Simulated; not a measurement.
Bulk crystal (Li3Pb) after relaxation:

```cif
data_structure
_symmetry_space_group_name_H-M 'Fm-3m'
_symmetry_Int_Tables_number 225
_cell_length_a 6.7009
_cell_length_b 6.7009
_cell_length_c 6.7009
_cell_angle_alpha 90.000
_cell_angle_beta 90.000
_cell_angle_gamma 90.000
_cell_volume 300.88
loop_
_atom_site_label
_atom_site_type_symbol
_atom_site_symmetry_multiplicity
_atom_site_Wyckoff_symbol
_atom_site_fract_x
_atom_site_fract_y
_atom_site_fract_z
_atom_site_occupancy
Li1 Li 8 c 0.25000 0.25000 0.25000 1
Li2 Li 4 b 0.00000 0.00000 0.50000 1
Pb1 Pb 4 a 0.00000 0.00000 0.00000 1
```

Miller indices refer to the conventional cell of I4/mmm (No. 139), a = 4.738 Å, b = 4.738 Å, c = 6.700 Å, α = 90.00°, β = 90.00°, γ = 90.00°.

Consider the (100) slab of 5 planes, 9.5 Å thick with 15 Å of vacuum as cut; outer planes Li3Pb (top) and Li3Pb (bottom), all atoms relaxed.

The calculation used DFT PBE, scalar-relativistic, plane waves, PAW. Plane waves to 420 eV, a k mesh through Γ of 7×5×1 on the computed 20-atom cell and Gaussian smearing (0.10 eV); no spin polarisation. The cell repeats along c with a dipole correction in the vacuum.

Question: Predict the surface energy (mean of both faces).

Answer: 0.59 J/m².

Question: Give the work function.

Answer: 3.73 eV.

Question: The top two planes lie 2.369 Å apart in the bulk. How does relaxation change this?

Answer: The spacing becomes 2.303 Å (-2.8 %), and the top plane rumples by 0.359 Å.

Slabs this thin can still miss converged surface energies by a few hundredths of a J/m² and work functions by about a tenth of an eV.

Spin-orbit coupling is left out, which matters for the bands of heavy elements. Li3Pb comes from a database of computed cells and wasn't matched to a measured crystal.

γ = (E_slab − N·E_bulk)/2A = 2.331 eV / (2 × 31.75 Å²) = 36.7 meV/Å² = 0.59 J/m², with N = 20 atoms. The top plane, flat in the bulk, buckles with Li 0.10 Å above Pb.

In the cubic parent lattice this face is the (110) plane, the densest plane of the underlying bcc-type arrangement. Every layer carries the full Li3Pb composition, so the cut is nonpolar and its surface energy of 0.59 J/m² doesn't depend on a lithium chemical potential. The modest cost fits soft, weakly directional bonding. The 2.8 % contraction is the usual response of a metal surface, where electron density smooths out and draws the outer layer inward.

The rumpling of 0.359 Å is much larger than the 0.10 Å offset between Li and Pb. If that offset is an average over the lithium atoms, they must themselves sit at different heights, probably because the two bulk Li sites lose different neighbours at the cut.

The work function of 3.73 eV lies between those of elemental lithium and lead, as expected if lithium's valence electrons enter lower-lying, Pb 6p-derived states that remain one electron short of filled. With a single orientation computed, the results don't establish which facet dominates the equilibrium crystal shape.

Wall time of the runs, where recorded: PBE single point (2 runs, 4 to 20 atoms), 2.9 to 23 s each; PBE cell relaxation (4 atoms), 21 s; PBE relaxation (20 atoms), 1.9 min. They ran on 4 threads of Arm Neoverse V1. Launch command: `dft run input.yaml --threads 4 --pin off --max-ram 10240MiB --backend cpu --events-out ev --progress --plain --runs-dir out`. This isn't a like-for-like benchmark. The hosts were shared with other jobs. The program was a development build.
